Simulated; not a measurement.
**ZrO2: the effect of functional**

The system is ZrO2.

```
CELL_PARAMETERS angstrom
5.42060 0.00000 0.00000
-1.93807 5.06841 0.00000
-1.70992 -2.48582 4.88659
ATOMIC_POSITIONS crystal
Zr 0.50000 0.00000 0.00000
Zr 0.68254 0.81711 0.49966
Zr 0.31746 0.18289 0.50034
O 0.32644 0.82661 0.23045
O 0.87397 0.03165 0.28554
O 0.46460 0.62533 0.71211
O 0.12603 0.96835 0.71446
O 0.53540 0.37467 0.28789
O 0.67356 0.17339 0.76955
```

The cell comes from a database or a generator and needn't be the stable form of this composition.

Alike in all runs:

* Program: an electronic-structure code
* Task: band structure
* Potentials or basis: all-electron LAPW, scalar-relativistic
* Cutoff: 335 eV (chosen from the basis error)
* Basis error allowed: 0.002 eV/atom
* k mesh: 6 × 6 × 6
* Occupations: fermi-dirac, width 0.05 eV
* Spin: no spin polarisation

| functional | gap on the mesh (eV) | pressure (GPa) | largest force (eV/Å) |
| --- | --- | --- | --- |
| LDA | ? | ? | ? |
| PBEsol | 4.01 | -2.3 | 0.14 |
| r2SCAN | 4.58 | -0.3 | 0.03 |

Task: What does the run with functional LDA give?

Result: gap on the mesh 3.97 eV; pressure -6.1 GPa; largest force 0.41 eV/Å.

A k mesh can miss the band edges.

Runs at the PBE level aren't shown here.

Wall-clock times with 9 atoms in the input: LDA band structure, 3 min; r2SCAN band structure, 3 min; PBEsol band structure, 3.2 min. They ran on 8 threads of Intel Xeon at 2.5 GHz (Skylake/Cascade Lake). Each time covers all that its run computed. The hosts were shared, so the times are rough. The program was a development build.
